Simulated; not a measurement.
# From a trial cell to the properties of LaHg₂

**The experiment.** The Crystallography Open Database holds a cell as deposited of hexagonal LaHg2 (space group P6/mmm), temperature not stated (1951): a, c = 4.958, 3.640 Å, 25.83 Å³/atom.

Method: PBEsol, scalar-relativistic; no spin polarisation; PAW, 420 eV, Γ-centred 8×8×8 mesh, 0.05 eV Gaussian smearing. The datasets are the program's generated set soft_2.

The chain of runs began from a cell as deposited in COD, expanded in volume.

The first cell, 1 % over the database's volume:

```cif
data_structure
_symmetry_space_group_name_H-M 'P 1'
_symmetry_Int_Tables_number 1
_cell_length_a 4.9765
_cell_length_b 4.9765
_cell_length_c 3.6621
_cell_angle_alpha 90.000
_cell_angle_beta 90.000
_cell_angle_gamma 120.000
_cell_volume 78.54
loop_
_atom_site_label
_atom_site_type_symbol
_atom_site_fract_x
_atom_site_fract_y
_atom_site_fract_z
_atom_site_occupancy
La1 La 0.00000 0.00000 0.00000 1
Hg1 Hg 0.33333 0.66667 0.45000 1
Hg2 Hg 0.66667 0.33333 0.55000 1
```

The steps in volume:

```
run   level  k-mesh                    kind  V (Å³/atom)  P (GPa)  E − E(final) (meV/atom)  gap on the mesh (eV)
  1  PBEsol   8×8×8  cell and atoms relaxed        25.11      0.0                      0.0                 metal
```

Cell and atoms are those of this level's equilibrium.

The final structure (symmetry read at 0.01 Å). Symmetry: P6/mmm, No. 191, hexagonal system. The conventional cell has a = 5.003 Å, b = 5.003 Å, c = 3.475 Å, α = 90.00°, β = 90.00°, γ = 120.00°. Around La (site symmetry 6/mmm) lie 12 Hg at 3.37 Å and 2 La at 3.48 Å. Hg (site symmetry -6m2) has 3 Hg at 2.89 Å as nearest neighbours. (Neighbours are counted to 15 % beyond the shortest distance.)

- At the final geometry the gap, band path included, is zero (metallic).
- The equation of state gives B0 = 59 GPa.
- Against the elements' standard states, run alike and uncorrected, the formation energy is -0.59 eV/atom.
- The runs in the table took roughly 1.4 core-minutes.

**What lies behind the numbers.**

With 51 valence electrons in the calculation's cell and no magnetic order, the bands, two electrons each, can't all be full or empty: band theory demands a metal. (Only strong correlation, outside this picture, could make a Mott insulator of it.)

**Against experiment.** PBEsol gives 5.003, 3.475 Å and 25.11 Å³/atom, −2.8 % in volume (−0.9 % in length) from the database's cell. The axes miss by +0.9 %, −4.5 %, so errors cancel in the volume. PBEsol was built to cure PBE's overestimate of volumes, and the static lattice lacks thermal expansion. Spin–orbit coupling, left out, also moves the volume of such heavy elements' compounds. The database's entry may also be off.

These numbers lack spin–orbit coupling.
